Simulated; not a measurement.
Crystal: TiP.

```xyz
4
Lattice="4.2339 0.0000 0.0000 -2.1170 3.6667 0.0000 0.0000 0.0000 4.8709" Properties=species:S:1:pos:R:3 pbc="T T T"
Ti    0.0000    2.4444    1.2177
Ti    2.1170    1.2222    3.6532
P     2.1170    1.2222    1.2177
P     0.0000    2.4444    3.6532
```

The cell comes from a database or a generator and needn't be the stable form of this composition.

Base run:

* Program: an electronic-structure code
* Functional: PBEsol
* Potentials or basis: built-in PAW
* Cutoff: 420 eV (not typed: the program's choice for these potentials)
* k mesh: 7 × 7 × 6
* Occupations: fermi-dirac, width 0.05 eV
* Spin: no spin polarisation
* Hubbard terms: Ti d U = 3 eV

Its results: band gap on the k mesh none (metal or under the smearing width); pressure -0.7 GPa.

Problem. The run is repeated on the same cell with these changes: hubbard terms from Ti d U = 3 eV to Ti d U = 5 eV. What comes out?

Solution. Band gap on the k mesh none (metal or under the smearing width); pressure 1.7 GPa.

Caveats: U without spin polarisation on a metal has little footing; the PAW data sets come from PBE, with cores solved anew for the run's functional, which leaves a small shift of forces and pressure; the U is typed as a test and isn't derived for this compound.

Run times: of two timed runs behind this (inputs of 4 atoms), the shorter took 14 s of wall time and the longer 15 s, on 2 threads of Intel Xeon at 2.5 GHz (Skylake/Cascade Lake). Launch command: `dft run input.yaml --threads 2 --pin off --max-ram 5632MiB --backend cpu --events-out ev --progress --plain --runs-dir out`. The hosts were shared with other jobs. The program was a development build.
